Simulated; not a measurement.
# NbRh₃: pressure against volume

NbRh₃, Pm-3m, a = 3.866 Å. The structure is a COD entry; whether it is the stable form wasn't checked. The program: r2SCAN, PAW, 500 eV, Γ-centred 12×12×12 mesh on 4 atoms, Gaussian smearing 0.10 eV; no spin polarisation. Symmetry fixes shape and atoms, so the cell is only scaled; pressure is positive in compression.

| V (Å³/atom) | P (GPa) |
| --- | --- |
| 13.584 | 19.55 |
| 14.017 | 8.91 |
| 14.451 | -0.03 |
| 14.884 | -7.56 |
| 15.318 | ? |

**Question.** Take V0 = 14.451 Å³/atom, count pressures from its P0 = -0.03 GPa, fit the third-order Birch–Murnaghan form to the other rows, and predict the missing pressure.

**Answer.** With the Eulerian strain f = ½[(V0/V)^(2/3) − 1] and y = (P − P0)/[3f(1 + 2f)^(5/2)], the form is the line y = B0 + 1.5 B0 (B0′ − 4) f. Rows (f, y): 0.02105, 279.7; 0.01027, 275.8; -0.00974, 270.7. Means f = 0.007193, y = 275.40; Σ(Δf)² = 0.0004882, ΣΔfΔy = 0.1404; the slope is their ratio. y = 273.3 + 287.6 f GPa, so B0 = 273.3 GPa and B0′ = 4 + 2 × (287.6)/(3 × 273.3) = 4.70. At V = 15.318, f = -0.01905, y = 267.82 and P = -13.92 GPa. The run gave -13.87 GPa, so the fit is 0.05 GPa too low, a small miss on the scale of the series. The form still works here, 33 % of the fitted range beyond its end.

Cost: 5 runs of about 2.2 core-minutes in all, on Intel Xeon Platinum 8559C (Emerald Rapids) (shared hosts).